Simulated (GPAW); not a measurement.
The system is CaCl2.

```
Ca Cl
1.0
     6.40524    0.00000    0.00000
     0.00000    6.40524    0.00000
     0.00000    0.00000    4.18433
Ca Cl
2 4
Direct
  0.00000 0.00000 0.00000
  0.50000 0.50000 0.50000
  0.19680 0.80320 0.50000
  0.30320 0.30320 0.00000
  0.80320 0.19680 0.50000
  0.69680 0.69680 0.00000
```

The cell comes from a database or a generator and needn't be the stable form of this composition.

| Quantity | Value |
| --- | --- |
| Program | GPAW 26.7.0 |
| Task | relaxation of cell and atoms |
| Functional | RPBE |
| Potentials or basis | the program's PAW data sets (release 1.2.1) made for this functional |
| Cutoff | 600 eV |
| Basis | pw |
| k mesh | 3 × 3 × 5 |
| Occupations | fermi-dirac, width 0.05 eV |
| Spin | no spin polarisation |

At the start: pressure 2.5 GPa; volume 28.61 Å³/atom.

Question: Where does the relaxation end?

Answer: Over 10 steps the energy falls by 17.7 meV/atom and the volume is 30.87 Å³/atom (+7.9 %); space group P4_2/mnm (No. 136, to 0.05 Å).

The path:
| step | energy change (eV) | largest force (eV/Å) | pressure (GPa) | volume (Å³) |
| --- | --- | --- | --- | --- |
| 1 | 0.0000 | 0.0219 | 2.51 | 171.67 |
| 2 | -0.0087 | 0.0164 | 2.38 | 172.22 |
| 3 | -0.1011 | 0.0712 | 0.19 | 183.53 |
| 4 | -0.1026 | 0.0727 | 0.04 | 184.55 |
| 5 | -0.1034 | 0.0675 | -0.03 | 185.03 |
| 6 | -0.1050 | 0.0461 | -0.12 | 185.75 |
| 7 | -0.1061 | 0.0164 | -0.12 | 185.94 |
| 8 | -0.1064 | 0.0034 | -0.05 | 185.61 |
| 9 | -0.1063 | 0.0064 | -0.01 | 185.35 |
| 10 | -0.1063 | 0.0055 | 0.01 | 185.24 |

Final structure:
```
Ca Cl
1.0
     6.57525    0.00000    0.00000
     0.00000    6.57525    0.00000
     0.00000    0.00000    4.28468
Ca Cl
2 4
Direct
  0.00000 0.00000 0.00000
  0.50000 0.50000 0.50000
  0.19519 0.80481 0.50000
  0.30481 0.30481 0.00000
  0.80481 0.19519 0.50000
  0.69519 0.69519 0.00000
```

Caveat: the real-space grid changes only in steps as the cell moves.

Timing: the RPBE cell relaxation behind this (6 atoms in its input) took 7 min of wall time on one thread of Arm Neoverse V2. The host was shared, so the time is rough.
